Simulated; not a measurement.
**MoC: a listed cell, distorted in several ways**

How do energy, forces, pressure and gap of MoC change under moves of single atoms, swapped elements, distortions that keep the symmetry? Each case is one self-consistent run.

Method: DFT PBEsol, scalar-relativistic, plane waves, PAW.

### Step 1. The structure to begin with

The structure is hexagonal, space group P-6m2 (No. 187). The conventional cell has a = 2.912 Å, b = 2.912 Å, c = 2.820 Å, α = 90.00°, β = 90.00°, γ = 120.00°. Around Mo (site symmetry -6m2) lie 6 C at 2.19 Å. C (site symmetry -6m2) has 6 Mo at 2.19 Å as nearest neighbours.

Coordinates:

```
CELL_PARAMETERS angstrom
2.91199 0.00000 0.00000
-1.45600 2.52186 0.00000
0.00000 0.00000 2.82038
ATOMIC_POSITIONS crystal
Mo 0.00000 0.00000 0.00000
C 0.33333 0.66667 0.50000
```

The structure comes from the Materials Project (structure only).

### Step 2. A change within the space group

The change: strain xx, yy, zz, yz, xz, xy = -0.7, -0.7, -3.7, +0.0, +0.0, +0.0 %.

Input file input.yaml:

```yaml
crystal:
  lattice:
    - [2.8903844561, 0.0, 0.0]
    - [-1.4451922281, 2.5031463657, 0.0]
    - [0.0, 0.0, 2.7148394937]
  atoms:
    - { symbol: Mo, position: [0.0, 0.0, 0.0] }
    - { symbol: C, position: [0.33333333, 0.66666667, 0.5] }
basis:
  ecutwfc: 420
kpoints:
  mp_grid: { grid: [18, 18, 14] }
hamiltonian:
  xc: pbesol
scf:
  occupations: { method: gaussian, width: 0.1 }
output:
  forces: true
  stress: true
  eigenvalues: true
```

The run is started by

```sh
dft run input.yaml --threads 1 --pin off --max-ram 1331MiB --backend cpu --events-out ev --progress --plain --runs-dir out
```

Log (excerpt; [...] marks lines left out):

```text
Warning: RAYON_NUM_THREADS=1 ignored (pool sized by the plan → 1); use --threads N
[...]
Pseudopotentials: kind: paw
Pseudopotential: Mo, paw, valence charge 14, recommended cutoff 420 eV (normal), Mo.paw
Pseudopotential: C, paw, valence charge 4, recommended cutoff 420 eV (normal), C.paw
Functional definition: PBEsol
[...]
Crystal: 2 atoms, lattice volume = 19.642 Å³
Basis set: ecut = 420 eV, 393 PW (Γ), exchange–correlation on 40×40×40 points (8 copies of the dense FFT grid, shifted against one another)
Bands: 13, of which v1, the nominal top of the filled ones, is band 9 counted from 1 (8 counted from 0)
Symmetry: 12 space group operations
Space group: P-6m2 (ITA 187), of the structure as read, at distance tolerance 2.7e-5 Å
k-points: 296 of 4536 (time reversal used)
[...]
SCF iter   1: F=—  HF=-5144.529377 eV  |F-HF|=—  |Δ(HF+E_count)|=         —  Δρ=1.33e-2  dr2=2.18e-2  ethr=1.77e-3  ⟨swp⟩=5.4  Hψ=20033  notcnv=0
[...]
SCF iter   6: F=-5144.526273 eV  HF=-5144.526273 eV  |F-HF|=4.82e-10  |Δ(HF+E_count)|=   5.24e-9  Δρ=4.32e-6  dr2=1.46e-9  ethr=2.49e-10  ⟨swp⟩=2.4  Hψ=14065  notcnv=0
[...]
SCF converged after 6 iterations
Free energy (F): -5144.526273 eV
[...]
E sigma→0 (E₀):  -5144.525287 eV
Entropy (-TS):   -0.001973 eV (-0.986 meV/atom)
Fermi energy:    20.297593 eV
[...]
--- Forces (eV/Å), atoms counted from 1 ---
  atom   1  Mo     0.00000000    -0.00000000    -0.00000000
  atom   2  C      0.00000000    -0.00000000    -0.00000000
[...]
--- Stress (GPa, compression-positive) ---
        6.856571       0.000000      -0.000000
        0.000000       6.856571       0.000000
       -0.000000       0.000000      32.311563
  P = ⅓ Tr σ = 15.3416 GPa (153.416 kbar)
--- Band table (eV; the first three rows and the last of 296) ---
  k-point 0: bands = ["-40.6120", "-14.3003", "-14.3003", "-14.2591", "6.7659", "16.0121", "16.6660", "16.6660", "21.1610", "22.9226", "22.9226", "26.0913", "26.0913"]
[...]
```

Wall time 13 s (1 thread of an x86-64 CPU, shared host); peak memory 0.4 GiB.

### Step 3. Changed: ecutrho_ratio 9, occupations.method tetrahedron_uncorrected, width left out

Changes to input.yaml since step 2:

```diff
@@ -10,2 +10,3 @@
   ecutwfc: 420
+  ecutrho_ratio: 9
 kpoints:
@@ -15,6 +16,6 @@
 scf:
-  occupations: { method: gaussian, width: 0.1 }
+  occupations: { method: tetrahedron_uncorrected }
 output:
   forces: true
+  eigenvalues: true
   stress: true
-  eigenvalues: true
```

The run is started by

```sh
dft run input.yaml --threads 1 --pin off --max-ram 1331MiB --backend cpu --events-out ev --progress --plain --runs-dir out
```

Log (excerpt; [...] marks lines left out):

```text
Warning: RAYON_NUM_THREADS=1 ignored (pool sized by the plan → 1); use --threads N
[...]
[... 4 set-up lines as earlier in the session ...]
[...]
Crystal: 2 atoms, lattice volume = 19.642 Å³
Basis set: ecut = 420 eV, 393 PW (Γ), exchange–correlation on 60×60×60 points (8 copies of the dense FFT grid, shifted against one another)
Bands: 13, of which v1, the nominal top of the filled ones, is band 9 counted from 1 (8 counted from 0)
[... 2 set-up lines as earlier in the session ...]
k-points: 296 of 4536 (time reversal used)
[...]
SCF iter   1: F=—  HF=-5144.518299 eV  |F-HF|=—  |Δ(HF+E_count)|=         —  Δρ=1.32e-2  dr2=2.03e-2  ethr=1.77e-3  ⟨swp⟩=6.4  Hψ=20859  notcnv=0
[...]
SCF iter   6: F=-5144.515352 eV  HF=-5144.515352 eV  |F-HF|=4.39e-9  |Δ(HF+E_count)|=   5.90e-8  Δρ=1.53e-5  dr2=2.56e-8  ethr=5.56e-10  ⟨swp⟩=4.4  Hψ=12692  notcnv=0
[...]
SCF converged after 6 iterations
Free energy (F): -5144.515352 eV
[...]
E sigma→0 (E₀):  -5144.515352 eV
Entropy (-TS):   -0.000003 eV (-0.001 meV/atom)
Fermi energy:    20.300370 eV
[...]
--- Forces (eV/Å), atoms counted from 1 ---
  atom   1  Mo     0.00000000    -0.00000000    -0.00000000
  atom   2  C      0.00000000    -0.00000000    -0.00000000
[...]
--- Stress (GPa, compression-positive) ---
        6.932716       0.000000      -0.000000
        0.000000       6.932716       0.000000
       -0.000000       0.000000      32.755044
  P = ⅓ Tr σ = 15.5402 GPa (155.402 kbar)
--- Band table (eV; the first three rows and the last of 296) ---
  k-point 0: bands = ["-40.6199", "-14.3080", "-14.3080", "-14.2657", "6.7671", "16.0088", "16.6646", "16.6646", "21.1640", "22.9170", "22.9170", "26.0907", "26.0907"]
[...]
```

Run time: 13 s. Hardware: 1 thread of an x86-64 CPU, shared host; peak memory 0.41 GiB.

```
    run     ending        energy change  pressure (GPa)  gap (eV)  force (eV/Å)  cycles  time
 step 2  converged                    0            15.3      0.00          0.00       6  13 s
variant  converged  +5.0 meV/atom (σ→0)            15.5      0.00          0.00       6  13 s
```

Changing the numerical grids and smearing moves the energy by +5.0 meV/atom (σ→0 values).

### Step 4. One element swapped, cell strained: Mo → W, first probe

What differs from the listed cell: W takes all sites of Mo, and lengths are scaled by 1.021 as a first guess of the size; strain xx, yy, zz, yz, xz, xy = -2.6, -2.6, -2.6, +0.0, +0.0, +0.0 %.

Input file input.yaml:

```yaml
crystal:
  lattice:
    - [2.8958283101, 0.0, 0.0]
    - [-1.4479141551, 2.5078608816, 0.0]
    - [0.0, 0.0, 2.8047234213]
  atoms:
    - { symbol: W, position: [0.0, 0.0, 0.0] }
    - { symbol: C, position: [0.33333333, 0.66666667, 0.5] }
basis:
  ecutwfc: 420
kpoints:
  mp_grid: { grid: [9, 9, 6] }
hamiltonian:
  xc: pbesol
scf:
  occupations: { method: gaussian, width: 0.1 }
output:
  forces: true
  stress: true
  eigenvalues: true
```

The run is started by

```sh
dft run input.yaml --threads 1 --pin off --max-ram 1331MiB --backend cpu --events-out ev --progress --plain --runs-dir out
```

Log (excerpt; [...] marks lines left out):

```text
[...]
SCF converged after 6 iterations
Free energy (F): -10503.719291 eV
[...]
E sigma→0 (E₀):  -10503.717444 eV
Entropy (-TS):   -0.003692 eV (-1.846 meV/atom)
Fermi energy:    20.892946 eV
[...]
--- Forces (eV/Å), atoms counted from 1 ---
  atom   1  W     -0.00000000     0.00000000     0.00000000
  atom   2  C     -0.00000000     0.00000000     0.00000000
[...]
--- Stress (GPa, compression-positive) ---
        3.208483      -0.000000       0.000000
       -0.000000       3.208483      -0.000000
        0.000000      -0.000000       7.409594
  P = ⅓ Tr σ = 4.6089 GPa (46.089 kbar)
--- Band table (eV; the first three rows and the last of 48) ---
  k-point 0: bands = ["-52.9520", "-16.9586", "-16.8653", "-16.8653", "6.3100", "16.4521", "17.4123", "17.4123", "21.0704", "24.2085", "24.2085", "26.6579", "26.6579"]
[...]
```

It took 2.9 s on 1 thread of an x86-64 CPU, shared host; peak memory 0.31 GiB.

### Step 5. One element swapped, cell strained: Mo → W

Changes to input.yaml since step 4:

```diff
@@ -11,3 +11,3 @@
 kpoints:
-  mp_grid: { grid: [9, 9, 6] }
+  mp_grid: { grid: [18, 18, 16] }
 hamiltonian:
```

The run is started by

```sh
dft run input.yaml --threads 1 --pin off --max-ram 1331MiB --backend cpu --events-out ev --progress --plain --runs-dir out
```

Log (excerpt; [...] marks lines left out):

```text
Warning: RAYON_NUM_THREADS=1 ignored (pool sized by the plan → 1); use --threads N
[...]
[... 1 set-up line as earlier in the session ...]
Pseudopotential: W, paw, valence charge 14, recommended cutoff 420 eV (normal), W.paw
[... 2 set-up lines as earlier in the session ...]
[...]
Crystal: 2 atoms, lattice volume = 20.369 Å³
Basis set: ecut = 420 eV, 405 PW (Γ), exchange–correlation on 40×40×40 points (8 copies of the dense FFT grid, shifted against one another)
Bands: 13, of which v1, the nominal top of the filled ones, is band 9 counted from 1 (8 counted from 0)
[... 2 set-up lines as earlier in the session ...]
k-points: 333 of 5184 (time reversal used)
[...]
SCF iter   1: F=—  HF=-10503.729318 eV  |F-HF|=—  |Δ(HF+E_count)|=         —  Δρ=1.23e-2  dr2=2.55e-2  ethr=1.77e-3  ⟨swp⟩=5.2  Hψ=21081  notcnv=0
[...]
SCF iter   6: F=-10503.725521 eV  HF=-10503.725521 eV  |F-HF|=4.66e-9  |Δ(HF+E_count)|=   7.30e-9  Δρ=6.49e-6  dr2=7.13e-9  ethr=5.56e-10  ⟨swp⟩=5.9  Hψ=19122  notcnv=0
[...]
SCF converged after 6 iterations
Free energy (F): -10503.725521 eV
[...]
E sigma→0 (E₀):  -10503.724694 eV
Entropy (-TS):   -0.001654 eV (-0.827 meV/atom)
Fermi energy:    20.893497 eV
[...]
--- Forces (eV/Å), atoms counted from 1 ---
  atom   1  W     -0.00000000     0.00000000     0.00000000
  atom   2  C      0.00000000    -0.00000000     0.00000000
[...]
--- Stress (GPa, compression-positive) ---
        2.444462      -0.000000       0.000000
       -0.000000       2.444462      -0.000000
        0.000000      -0.000000       8.645365
  P = ⅓ Tr σ = 4.5114 GPa (45.114 kbar)
--- Band table (eV; the first three rows and the last of 333) ---
  k-point 0: bands = ["-52.9589", "-16.9568", "-16.8755", "-16.8755", "6.3141", "16.4520", "17.4103", "17.4103", "21.0770", "24.2072", "24.2072", "26.6594", "26.6594"]
[...]
```

Run time: 15 s. Hardware: 1 thread of an x86-64 CPU, shared host; peak memory 0.41 GiB.

### Step 6. One atom moved

Against the listed cell: atom 2 (C) moved by 0.38 Å.

Input file input.yaml:

```yaml
crystal:
  lattice:
    - [2.9119914325, 0.0, 0.0]
    - [-1.4559957163, 2.5218585562, 0.0]
    - [0.0, 0.0, 2.82037804]
  atoms:
    - { symbol: Mo, position: [0.0, 0.0, 0.0] }
    - { symbol: C, position: [0.2747633638, 0.7428446141, 0.4445074392] }
basis:
  ecutwfc: 420
kpoints:
  mp_grid: { grid: [15, 15, 14] }
hamiltonian:
  xc: pbesol
scf:
  occupations: { method: gaussian, width: 0.1 }
output:
  forces: true
  stress: true
  eigenvalues: true
```

The run is started by

```sh
dft run input.yaml --threads 1 --pin off --max-ram 1331MiB --backend cpu --events-out ev --progress --plain --runs-dir out
```

Log (excerpt; [...] marks lines left out):

```text
Warning: RAYON_NUM_THREADS=1 ignored (pool sized by the plan → 1); use --threads N
[...]
[... 4 set-up lines as earlier in the session ...]
[...]
Crystal: 2 atoms, lattice volume = 20.712 Å³
Basis set: ecut = 420 eV, 405 PW (Γ), exchange–correlation on 40×40×40 points (8 copies of the dense FFT grid, shifted against one another)
Bands: 13, of which v1, the nominal top of the filled ones, is band 9 counted from 1 (8 counted from 0)
Symmetry: 1 space group operations
Space group: P1 (ITA 1), of the structure as read, at distance tolerance 2.7e-5 Å
k-points: 1576 of 3150 (time reversal used)
[...]
SCF iter   1: F=—  HF=-5143.517740 eV  |F-HF|=—  |Δ(HF+E_count)|=         —  Δρ=1.28e-2  dr2=2.21e-2  ethr=1.77e-3  ⟨swp⟩=5.6  Hψ=108783  notcnv=0
[...]
SCF iter   6: F=-5143.513263 eV  HF=-5143.513263 eV  |F-HF|=4.43e-9  |Δ(HF+E_count)|=   3.31e-8  Δρ=1.02e-5  dr2=1.11e-8  ethr=5.56e-10  ⟨swp⟩=5.5  Hψ=93890  notcnv=0
[...]
SCF converged after 6 iterations
Free energy (F): -5143.513263 eV
[...]
E sigma→0 (E₀):  -5143.511884 eV
Entropy (-TS):   -0.002758 eV (-1.379 meV/atom)
Fermi energy:    19.236365 eV
[...]
--- Forces (eV/Å), atoms counted from 1 ---
  atom   1  Mo    -4.71250024     2.87997596    -2.85342258
  atom   2  C      4.71247675    -2.87996467     2.85333697
[...]
--- Stress (GPa, compression-positive) ---
       19.882922     -13.963109      21.207417
      -13.963109       0.682922     -12.386495
       21.207410     -12.386491      31.722532
  P = ⅓ Tr σ = 17.4295 GPa (174.295 kbar)
--- Band table (eV; the first three rows and the last of 1576) ---
  k-point 0: bands = ["-41.7631", "-15.6910", "-15.4845", "-15.4501", "5.9099", "14.1800", "15.4625", "16.4998", "18.8631", "21.6271", "21.7533", "23.4909", "25.6586"]
[...]
```

Wall time 71 s (1 thread of an x86-64 CPU, shared host); peak memory 0.81 GiB.

### Step 7. Results

```
step                                        case  energy (meV/atom)  pressure (GPa)  largest force (eV/Å)  gap on the mesh (eV)
   2             a change within the space group               +0.0            15.3                  0.00                  0.00
   5  one element swapped, cell strained: Mo → W                n/a             4.5                  0.00                  0.00
   6                              one atom moved            +506.7*            17.4                  6.22                  0.00
```

Energies are counted from step 2, with the smearing taken to zero; a star marks another k mesh, which can shift energies by itself, so starred rows don't rank against the others. Other atoms or functionals have another zero of energy (n/a). A gap of 0.00 means none on the mesh at this level.

Among the distorted cells of the listed formula and level the largest force, 6.22 eV/Å, comes in step 6, shared by 2 atoms. The distorted cells of the listed formula and level show no gap on the mesh. The runs treat W without spin-orbit coupling.
